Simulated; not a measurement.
# Two states of NiF2

```xyz
6
Lattice="4.6670 0.0000 0.0000 0.0000 4.6670 0.0000 0.0000 0.0000 3.0951" Properties=species:S:1:pos:R:3 pbc="T T T"
Ni    0.0000    0.0000    0.0000
Ni    2.3335    2.3335    1.5475
F     1.4167    1.4167    0.0000
F     0.9168    3.7502    1.5475
F     3.2503    3.2503    0.0000
F     3.7502    0.9168    1.5475
```

Level: r2SCAN; 500 eV; 5×5×8 Γ-centred mesh; fermi-dirac occupations (width 0.1 eV); the program, fixed geometry. The cell carries a charge of +2 e on a uniform background.

State A: Ni1 up, Ni2 up, F3 up, F4 up, F5 up, F6 up (collinear spin). State B: Ni1 up, Ni2 down (collinear spin).

Problem. Which state is lower, and how do they differ?

Solution. State B is lower by 10.7 meV an atom at zero smearing.

```tsv
state	free energy (meV/atom)	largest moment in a small sphere (μB)	net moment (μB/cell)	gap on mesh (eV)	pressure (GPa)	largest force (eV/Å)
A	10.3	2.33	6.00	0.47	n/a	0.14
B	0.0	2.30	0.00	0.92	n/a	0.17
```

Origin: a database entry at a rescaled volume. Caveats: charged cell with a uniform background; gaps of Fe, Co and Ni magnets come out low on these datasets; an odd or shifted mesh can miss the band edges, so this level's true gap may be smaller.

Timing: of two timed runs behind this (inputs of 6 atoms), the shorter needed 65 s of wall time and the longer 1.8 min, on one thread of AMD EPYC 7R13 (Zen 3). Launch command: `dft run input.yaml --threads 1 --pin off --max-ram 2560MiB --backend cpu --events-out ev --progress --plain --runs-dir out`. The hosts were shared, so the times are rough. The program was a development build.
